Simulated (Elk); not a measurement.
Gd (P-3m1), Elk 11.2.3 with local patches, DFT, PBE, all-electron APW+lo, Dirac cores, scalar-relativistic bands.

Command: `OMP_NUM_THREADS=2 elk`

```
tasks
  0

xctype
  20

rgkmax
  7.5

gmaxvr
  14.0

lmaxapw
  9

lmaxo
  7

lmaxi
  2

nrmtscf
  1.0

nempty
  16

epspot
  1e-06

epsengy
  1e-06

maxscl
  160

lradstp
  1

swidth
  0.0036749

reducebf
  0.5

spinpol
  .true.

svso
  .true.

sppath
  './'

avec
  6.90793286368 0.00000000000 0.00000000000
  -3.45396643183 5.98244534760 0.00000000000
  0.00000000000 0.00000000000 22.26023101014

atoms
  1
  'Gd.in'
  4
  0.000000000000 0.000000000000 0.000000000000   0.00000 0.00000 -0.50000
  0.000000000000 0.000000000000 0.500000000000   0.00000 0.00000 -0.50000
  0.333333333333 0.666666666667 0.248083480000   0.00000 0.00000 0.50000
  0.666666666667 0.333333333333 0.751916520000   0.00000 0.00000 0.50000

ngridk
  8 8 3

ftdir
  3
  0.000000 0.000000 1.000000
  1.000000 0.000000 0.000000
  0.866025 0.500000 0.000000
```

**Question.** How does this run end?

**Answer.** The calculation stopped without meeting its thresholds.
```
┌─────────────────────────────────┐
│ Elk code version 11.2.3 started │
└─────────────────────────────────┘

[remarks of the patched build are left out]
┌──────────────────┐
│ Current task : 0 │
└──────────────────┘

Warning(gndstate): failed to reach self-consistency after 160 loops

┌──────────────────┐
│ Elk code stopped │
└──────────────────┘

--- INFO.OUT, end ---
5342778776E-02
   atom 3                    :   -6.886129517
   atom 4                    :   -6.886129517
 total in muffin-tins        :   -13.74629525
 total moment                :   -14.01966870

RMS change in Kohn-Sham potential (target) :    5.084540578     (  0.1000000000E-05)
Absolute change in total energy (target)   :    8.001859894     (  0.1000000000E-05)

┌───────────────────┐
│ Loop number : 160 │
└───────────────────┘

Reached self-consistent loops maximum

Energies :
 Fermi                       :     0.19569182456996
 sum of occupied eigenvalues :     -27793.823483215
 electron kinetic            :      49105.544595974
 core electron kinetic       :      48367.820992934
 Coulomb                     :     -93128.620114888
 Coulomb potential           :     -75509.839965112
 nuclear-nuclear             :     -3861.2968420592
 electron-nuclear            :     -103097.72004817
 Hartree                     :      13830.396775339
 Madelung                    :     -55373.700132332
 xc potential                :     -1389.2530440125
 xc effective B-field        :    -0.59576251022622
 external B-field            :      0.0000000000000
 exchange                    :     -982.74662470256
 correlation                 :     -14.678885025924
 electron entropic           :    -0.50242194683386E-01
 total energy                :     -45020.551270838
 (external B-field energy excluded from total)

Density of states at Fermi energy :    1192.883658
 (states/Hartree/unit cell)

Estimated indirect band gap :   0.1417996732E-03
 from k-point 2 to k-point 20
Estimated direct band gap   :   0.3375681317E-03
 at k-point 16

Charges :
 core                        :    184.0000000
 valence                     :    72.00000000
 interstitial                :    7.619048214
 muffin-tins (core leakage)
  species : 1 (Gd)
   atom 1                    :    74.85219574     (  0.8606780185E-05)
   atom 2                    :    56.26309680     (  0.3037354794E-05)
   atom 3                    :    58.63282962     (  0.5421920044E-05)
   atom 4                    :    58.63282962     (  0.5421920044E-05)
 total in muffin-tins        :    248.3809518
 total calculated charge     :    255.9999419
 total charge                :    256.0000000
 error                       :   0.5814613144E-04

Moments :
 interstitial                :  -0.1459711345
 muffin-tins
  species : 1 (Gd)
   atom 1                    :   0.5225872072E-01
   atom 2                    :  -0.6316720420E-01
   atom 3                    :   -4.564466757
   atom 4                    :   -4.564466757
 total in muffin-tins        :   -9.139841998
 total moment                :   -9.285813133

┌──────────────────────────────┐
│ Self-consistent loop stopped │
└──────────────────────────────┘

Wrote STATE.OUT
```

The Elk run behind this (4 atoms in its input) lasted 4.4 min of wall time on 2 threads of Arm Neoverse V2. The host was shared with other jobs, which can slow a run.
